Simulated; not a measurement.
CaF2:

```xyz
3
Lattice="3.7496 0.0000 0.0000 0.0000 3.7496 0.0000 0.0000 0.0000 3.0229" Properties=species:S:1:pos:R:3 pbc="T T T"
Ca    0.0000    0.0000    1.5114
F     1.8748    0.0000    0.0000
F     0.0000    1.8748    0.0000
```

The cell comes from a database or a generator and needn't be the stable form of this composition.

Base run:

| Quantity | Value |
| --- | --- |
| Program | unnamed code |
| Functional | PBE0 |
| Potentials or basis | built-in PAW |
| Cutoff | 420 eV |
| Density cutoff | 1680 eV |
| k mesh | 6 × 6 × 6 |
| Occupations | fixed |
| Spin | no spin polarisation |

Its results: band gap on the k mesh 8.26 eV, indirect (least direct gap 8.84 eV).

The run is repeated on the same cell with these changes: functional from PBE0 to HSE06; level from pbe0 to hse06. What comes out?

Band gap on the k mesh 7.47 eV, indirect (least direct gap 8.05 eV).

Not every run made on this cell is shown here.

Wall-clock times with 3 atoms in the input: HSE06 band structure, 30 s; PBE0 band structure, 37 s. They ran on one NVIDIA H100 GPU, with 2 threads of AMD EPYC 7R13 (Zen 3). This isn't a like-for-like benchmark. The hosts were shared, and the program was a development build.
